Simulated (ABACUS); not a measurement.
# Tl (P6_3/mmc) in ABACUS: equation of state, part 2 of 2

ABACUS 3.10.1.

### Step 6. Equation of state, PBE, 29.15 Å³/atom (volume scaled by 1.02)

INPUT

```
INPUT_PARAMETERS
suffix              Tl
calculation         scf
basis_type          pw
pseudo_dir          ./
symmetry            1
dft_functional      pbe
ecutwfc             61
pseudo_rcut         10
nspin               1
nbands              17
ks_solver           dav
smearing_method     fd
smearing_sigma      0.00367493
scf_thr             1e-08
scf_nmax            100
mixing_type         broyden
mixing_beta         0.7
cal_force           1
cal_stress          1
kpar                4
```

STRU

```
ATOMIC_SPECIES
Tl 204.3800 Tl.upf

LATTICE_CONSTANT
1.8897261246

LATTICE_VECTORS
3.4788880842 0.0000000000 0.0000000000
-1.7394440421 3.0128054579 0.0000000000
0.0000000000 0.0000000000 5.5615904703

ATOMIC_POSITIONS
Direct

Tl
0.0
2
0.6666666667 0.3333333333 0.7500000000 1 1 1
0.3333333333 0.6666666667 0.2500000000 1 1 1
```

KPT

```
K_POINTS
0
Gamma
9 9 5 0 0 0
```

Potentials or basis: PseudoDojo NC SR 0.4.1 PBE standard, plane waves.

Started as:

```
$ OMP_NUM_THREADS=1 mpirun -np 4 abacus > log
```

running log:

```text
ABACUS v3.10.1

               Atomic-orbital Based Ab-initio Computation at UStc

 ------------------------------------------------------------------------------------

 READING GENERAL INFORMATION
                           global_out_dir = OUT.Tl/
                           global_in_card = INPUT
                               pseudo_dir = ./
                              orbital_dir =
                                    DSIZE = 4
                                    GSIZE = 1

 READING UNITCELL INFORMATION
                                    ntype = 1
                  lattice constant (Bohr) = 1.88973
              lattice constant (Angstrom) = 1

 READING ATOM TYPE 1
                               atom label = Tl
                      L=0, number of zeta = 1
                      L=1, number of zeta = 1
                      L=2, number of zeta = 1
             number of atom for this type = 2

                        TOTAL ATOM NUMBER = 2
DIRECT COORDINATES
    atom                   x                   y                   z     mag                  vx                  vy                  vz
taud_Tl1            0.6666666667        0.3333333333        0.7500000000  0.0000        0.0000000000        0.0000000000        0.0000000000
taud_Tl2            0.3333333333        0.6666666667        0.2500000000  0.0000        0.0000000000        0.0000000000        0.0000000000
[... 296 lines left out ...]
 E_Harris       -243.2253727900      -3309.2509681183
 E_band         1.4254071264         19.3936588893
 E_one_elec     -40.1292657999       -545.9866714345
 E_Hartree      41.5310759089        565.0592764317
 E_xc           -76.7783523815       -1044.6230754403
 E_Ewald        -167.8478233406      -2283.6867943299
 E_entropy(-TS) -0.0010539443        -0.0143396480
 E_descf        0.0000000000         0.0000000000
 E_exx          0.0000000000         0.0000000000
 E_Fermi        0.7721299044         10.5053662966
----------------------------------------------------------

 charge density convergence is achieved
 final etot is -3309.2516044 eV
 EFERMI = 10.505366297 eV

 STATE ENERGY(eV) AND OCCUPATIONS    NSPIN == 1
 1/9 kpoint (Cartesian) = 0.0000 0.0000 0.0000 (3141 pws)
       1       -1.25258     0.00493827
       2       -1.04213     0.00493827
       3       -1.02594     0.00493827
       4       -1.02594     0.00493827
       5      -0.975636     0.00493827
       6      -0.975636     0.00493827
[... 9 lines left out ...]
      16        20.4016    5.44030e-89
[... 82 lines left out ...]
       4      -0.978733      0.0296296
       5      -0.966186      0.0296296
       6      -0.923352      0.0296296
[... 9 lines left out ...]
      16        18.4797    1.61383e-71
      17        19.4453    6.60858e-80

[... levels at 3 further k points ...]

------------------------------------------------------------------------------------------
 TOTAL-FORCE (eV/Angstrom)
------------------------------------------------------------------------------------------
                       Tl1         0.0000000000         0.0000000000         0.0000000000
                       Tl2         0.0000000000         0.0000000000         0.0000000000
------------------------------------------------------------------------------------------

----------------------------------------------------------------
 TOTAL-STRESS (KBAR)
----------------------------------------------------------------
        21.2050920496         0.0000000000         0.0000000000
        -0.0000000000        21.2050920488         0.0000000000
         0.0000000000        -0.0000000000        33.1819042144
----------------------------------------------------------------
 TOTAL-PRESSURE: 25.197363 KBAR

 --------------------------------------------
 !FINAL_ETOT_IS -3309.2516044210883592 eV
 --------------------------------------------
```

stdout:

```text
ABACUS v3.10.1

               Atomic-orbital Based Ab-initio Computation at UStc                    64

%%%%%%%%%%%%%%%%%%%%%%%%%%%%%%%%%%%%%%%%%%%%%%%%%%%%%%%%%%%%%%%%%%%%%%%%%%%%%%%%%%%%%%%%%%%%%%%%%%%%%%%%%
 Warning: the number of valence electrons in pseudopotential > 3 for Tl: [Xe] 4f14 5d10 6s2 6p1
[... 31 lines left out ...]
 TOTAL-STRESS (KBAR)
----------------------------------------------------------------
        21.2050920496         0.0000000000         0.0000000000
        -0.0000000000        21.2050920488         0.0000000000
         0.0000000000        -0.0000000000        33.1819042144
----------------------------------------------------------------
 TOTAL-PRESSURE: 25.197363 KBAR
```

What came out:

```yaml
Free_energy: -3309.2516 eV
Pressure: 2.5 GPa
Band_gap_on_the_k_mesh: none (metal or under the smearing width)
```

### Step 7. Equation of state, PBE, 29.72 Å³/atom (volume scaled by 1.04)

INPUT is that of step 6.

STRU

```
ATOMIC_SPECIES
Tl 204.3800 Tl.upf

LATTICE_CONSTANT
1.8897261246

LATTICE_VECTORS
3.5014788996 0.0000000000 0.0000000000
-1.7507394498 3.0323696779 0.0000000000
0.0000000000 0.0000000000 5.5977057061

ATOMIC_POSITIONS
Direct

Tl
0.0
2
0.6666666667 0.3333333333 0.7500000000 1 1 1
0.3333333333 0.6666666667 0.2500000000 1 1 1
```

KPT is that of step 6.

Started as:

```
$ OMP_NUM_THREADS=1 mpirun -np 4 abacus > log
```

It converged, with:

- Free energy: -3309.2670 eV
- Pressure: 1.8 GPa
- Band gap on the k mesh: none (metal or under the smearing width)

### Step 8. Equation of state, PBE, 30.29 Å³/atom (volume scaled by 1.06)

INPUT is that of step 7.

STRU

```
ATOMIC_SPECIES
Tl 204.3800 Tl.upf

LATTICE_CONSTANT
1.8897261246

LATTICE_VECTORS
3.5237819143 0.0000000000 0.0000000000
-1.7618909571 3.0516846552 0.0000000000
0.0000000000 0.0000000000 5.6333608439

ATOMIC_POSITIONS
Direct

Tl
0.0
2
0.6666666667 0.3333333333 0.7500000000 1 1 1
0.3333333333 0.6666666667 0.2500000000 1 1 1
```

KPT is that of step 7.

Started as:

```
$ OMP_NUM_THREADS=1 mpirun -np 4 abacus > log
```

The run converged. Its results:

```yaml
Free_energy: -3309.2775 eV
Pressure: 1.1 GPa
Band_gap_on_the_k_mesh: none (metal or under the smearing width)
```

### Step 9. Equation of state, PBE

Potentials or basis: PseudoDojo NC SR 0.4.1 PBE standard, plane waves.

No new run: the results of the series are fitted here.

Results:

| Quantity | Value |
| --- | --- |
| Equilibrium volume | 31.50 Å³/atom (rough: see the caveat) |
| Bulk modulus at fixed shape and positions | 26 GPa (rough) |

Energy against volume, from the lowest point:
```
volume (Å³/atom)  energy (meV/atom)
          26.860              75.06
          27.432              54.07
          28.003              37.01
          28.575              23.43
          29.146              12.96
          29.718               5.25
          30.289               0.00
```

Caveat: the minimum lies near or beyond the end of the volumes run; the cell was scaled at fixed shape and fractional positions, which overstates the stiffness of a crystal with free parameters, most of all of layers and chains.
